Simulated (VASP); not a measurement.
# MoSe2 (P6_3/mmc) in VASP: a series of runs, part 2 of 2

VASP 6.6.1.

### Step 3. Band structure, r2SCAN

Contents of INCAR:

```
SYSTEM = MoSe2
PREC = Accurate
ENCUT = 520
EDIFF = 1E-6
ISMEAR = 0
SIGMA = 0.02
LREAL = .FALSE.
LASPH = .TRUE.
NELM = 60
ALGO = Normal
ISIF = 2
LWAVE = .FALSE.
LCHARG = .FALSE.
LMAXMIX = 4
METAGGA = R2SCAN
LMIXTAU = .TRUE.
```

Contents of KPOINTS:

```
Automatic mesh
0
G
  9 9 2
  0 0 0
```

Contents of POSCAR:

```
MoSe2
1.0
    3.2708800000      0.0000000000      0.0000000000
   -1.6354400000      2.8326600000      0.0000000000
    0.0000000000      0.0000000000     13.1334600000
Mo Se
2 4
Direct
    0.6666700000      0.3333300000      0.7500000000
    0.3333300000      0.6666700000      0.2500000000
    0.3333300000      0.6666700000      0.8768800000
    0.6666700000      0.3333300000      0.3768800000
    0.3333300000      0.6666700000      0.6231200000
    0.6666700000      0.3333300000      0.1231200000
```

Contents of KPOINTS_OPT:

```
path GMKGALHA,LM,KH
10
line-mode
reciprocal
 0.0000000000  0.0000000000  0.0000000000  G
 0.5000000000  0.0000000000  0.0000000000  M

 0.5000000000  0.0000000000  0.0000000000  M
 0.3333333333  0.3333333333  0.0000000000  K

 0.3333333333  0.3333333333  0.0000000000  K
 0.0000000000  0.0000000000  0.0000000000  G

 0.0000000000  0.0000000000  0.0000000000  G
 0.0000000000  0.0000000000  0.5000000000  A

 0.0000000000  0.0000000000  0.5000000000  A
 0.5000000000  0.0000000000  0.5000000000  L

 0.5000000000  0.0000000000  0.5000000000  L
 0.3333333333  0.3333333333  0.5000000000  H

 0.3333333333  0.3333333333  0.5000000000  H
 0.0000000000  0.0000000000  0.5000000000  A

 0.5000000000  0.0000000000  0.5000000000  L
 0.5000000000  0.0000000000  0.0000000000  M

 0.3333333333  0.3333333333  0.0000000000  K
 0.3333333333  0.3333333333  0.5000000000  H
```

Potentials or basis: VASP PAW PBE potentials, release 64 (Mo_sv, Se).

Command:

```console
$ cat potpaw_PBE.64/Mo_sv/POTCAR potpaw_PBE.64/Se/POTCAR > POTCAR
$ mpirun -np 1 vasp_std > vasp.out
```

It took 19 min on 1 thread of AMD EPYC 9R14 (Zen 4), shared host; peak memory 0.37 GiB.

The run converged. Its results:

- Free energy: -113.8293 eV
- Pressure: 3.4 GPa
- Largest force: 0.044 eV/Å
- Band gap on the k mesh: 1.14 eV, indirect (least direct gap 1.60 eV)
- Band gap along the path: 1.04 eV, indirect (least direct gap 1.60 eV)

Forces on the atoms (eV/Å):
```
Mo  -0.001  0.000  0.000
Mo   0.001  0.000  0.000
Se   0.000  0.000  0.044
Se   0.000  0.000  0.044
Se   0.000  0.000 -0.044
Se   0.000  0.000 -0.044
```

Stress tensor (GPa, compression positive):
```
4.13 0.00 0.00
0.00 4.13 0.00
0.00 0.00 1.96
```

Levels at the corners of the path, in eV from the valence-band top:
```tsv
point	band 22	band 23	band 24	band 25	band 26	band 27	band 28	band 29	band 30	band 31
Γ	-1.51	-1.51	-1.07	-1.02	0.00	2.75	2.75	2.81	2.81	2.93
M	-2.34	-1.14	-1.14	-1.07	-0.94	1.79	1.83	2.08	2.39	3.12
M	-2.34	-1.14	-1.14	-1.07	-0.94	1.79	1.83	2.08	2.39	3.12
K	-3.66	-2.54	-2.54	-0.41	-0.24	1.36	1.36	1.94	2.89	2.98
K	-3.66	-2.54	-2.54	-0.41	-0.24	1.36	1.36	1.94	2.89	2.98
Γ	-1.51	-1.51	-1.07	-1.02	0.00	2.75	2.76	2.81	2.83	2.93
Γ	-1.51	-1.51	-1.07	-1.02	0.00	2.75	2.75	2.81	2.81	2.93
A	-1.53	-1.53	-1.53	-0.22	-0.22	2.77	2.77	2.78	2.78	3.02
A	-1.53	-1.53	-1.53	-0.22	-0.22	2.77	2.77	2.77	2.77	3.02
L	-2.46	-1.10	-1.10	-1.04	-1.04	1.81	1.81	2.24	2.24	3.56
L	-2.46	-1.10	-1.10	-1.04	-1.04	1.81	1.81	2.24	2.24	3.56
H	-3.31	-2.68	-2.68	-0.34	-0.34	1.36	1.36	2.37	2.37	3.02
H	-3.31	-2.68	-2.68	-0.34	-0.34	1.36	1.36	2.37	2.37	3.02
A	-1.53	-1.53	-1.53	-0.22	-0.22	2.77	2.77	2.77	2.77	3.02
L	-2.46	-1.10	-1.10	-1.04	-1.04	1.81	1.81	2.24	2.24	3.56
M	-2.34	-1.14	-1.14	-1.07	-0.94	1.79	1.83	2.08	2.39	3.12
K	-3.66	-2.54	-2.54	-0.41	-0.24	1.36	1.36	1.94	2.89	2.98
H	-3.31	-2.68	-2.68	-0.34	-0.34	1.36	1.36	2.37	2.37	3.02
```

Caveat: the PAW data sets were made with another functional, which shifts forces and pressure a little; the mesh misses the band edges, which the band path finds closer together. r2SCAN opens gaps a little over a GGA but as a rule still falls short of measured ones.

### Step 4. Band structure, TB-mBJ

POSCAR is that of step 3.

Contents of INCAR.step1:

```
SYSTEM = MoSe2
PREC = Accurate
ENCUT = 520
EDIFF = 1E-5
ISMEAR = 0
SIGMA = 0.02
LREAL = .FALSE.
LASPH = .TRUE.
NELM = 60
ALGO = Normal
ISIF = 2
LWAVE = .TRUE.
LCHARG = .FALSE.
LMAXMIX = 4
GGA = PE
```

Contents of INCAR.step2:

```
SYSTEM = MoSe2
PREC = Accurate
ENCUT = 520
EDIFF = 1E-6
ISMEAR = 0
SIGMA = 0.02
LREAL = .FALSE.
LASPH = .TRUE.
NELM = 60
ALGO = Normal
ISIF = 2
LWAVE = .FALSE.
LCHARG = .FALSE.
LMAXMIX = 4
METAGGA = MBJ
ISTART = 1
```

KPOINTS is that of step 3.

KPOINTS_OPT is that of step 3.

Command:

```console
$ cat potpaw_PBE.64/Mo_sv/POTCAR potpaw_PBE.64/Se/POTCAR > POTCAR
$ cp INCAR.step1 INCAR
$ mpirun -np 1 vasp_std > vasp.out
$ cp INCAR.step2 INCAR
$ mpirun -np 1 vasp_std > vasp.out
```

It took 7.4 min on 1 thread of AMD EPYC 9R14 (Zen 4), shared host; peak memory 0.37 GiB.

The run converged. Its results:

```yaml
Band_gap_on_the_k_mesh: 1.21 eV, indirect (least direct gap 1.49 eV)
Band_gap_along_the_path: 1.11 eV, indirect (least direct gap 1.49 eV)
```

Levels at the corners of the path, in eV from the valence-band top:
```
point  band 23  band 24  band 25  band 26  band 27  band 28  band 29  band 30
    Γ    -1.45    -1.00    -0.94     0.00     2.69     2.69     2.75     2.75
    M    -1.06    -0.96    -0.92    -0.87     1.74     1.78     2.07     2.33
    M    -1.06    -0.96    -0.92    -0.87     1.74     1.78     2.07     2.33
    K    -2.44    -2.44    -0.28    -0.14     1.35     1.35     2.03     2.85
    K    -2.44    -2.44    -0.28    -0.14     1.35     1.35     2.03     2.85
    Γ    -1.45    -1.00    -0.94     0.00     2.69     2.69     2.75     2.75
    Γ    -1.45    -1.00    -0.94     0.00     2.69     2.70     2.75     2.76
    A    -1.47    -1.47    -0.21    -0.21     2.71     2.71     2.71     2.71
    A    -1.47    -1.47    -0.21    -0.21     2.71     2.71     2.71     2.71
    L    -0.97    -0.97    -0.94    -0.94     1.76     1.76     2.21     2.21
    L    -0.97    -0.97    -0.94    -0.94     1.76     1.76     2.21     2.21
    H    -2.57    -2.57    -0.22    -0.22     1.35     1.35     2.41     2.41
    H    -2.57    -2.57    -0.22    -0.22     1.35     1.35     2.41     2.41
    A    -1.47    -1.47    -0.21    -0.21     2.71     2.71     2.71     2.71
    L    -0.97    -0.97    -0.94    -0.94     1.76     1.76     2.21     2.21
    M    -1.06    -0.96    -0.92    -0.87     1.74     1.78     2.07     2.33
    K    -2.44    -2.44    -0.28    -0.14     1.35     1.35     2.03     2.85
    H    -2.57    -2.57    -0.22    -0.22     1.35     1.35     2.41     2.41
```

Caveat: the PAW data sets were made with another functional, which shifts forces and pressure a little; the mesh misses the band edges, which the band path finds closer together.

### Step 5. Summary

| level | gap on the mesh (eV) | pressure (GPa) |
| --- | --- | --- |
| PBEsol | 0.99 | 0.0 |
| r2SCAN | 1.14 | 3.4 |
| TB-mBJ | 1.21 | - |

Alike in all rows: task band structure; potentials or basis VASP PAW PBE potentials, release 64 (Mo_sv, Se); no spin polarisation; cell as given; k mesh 9 × 9 × 2; cutoff (eV) 520; smearing gaussian 0.02 eV.

On the cell as given the gap runs from 0.88 eV (PBEsol) to 1.11 eV (TB-mBJ).

Caveats: the PAW data sets were made with another functional, which shifts forces and pressure a little; the mesh misses the band edges, which the band path finds closer together; this functional lacks dispersion, which binds the layers, so the pressure and a relaxed spacing across them are unreliable (some runs).

Absolute energies hang on the potentials; compare differences alone.
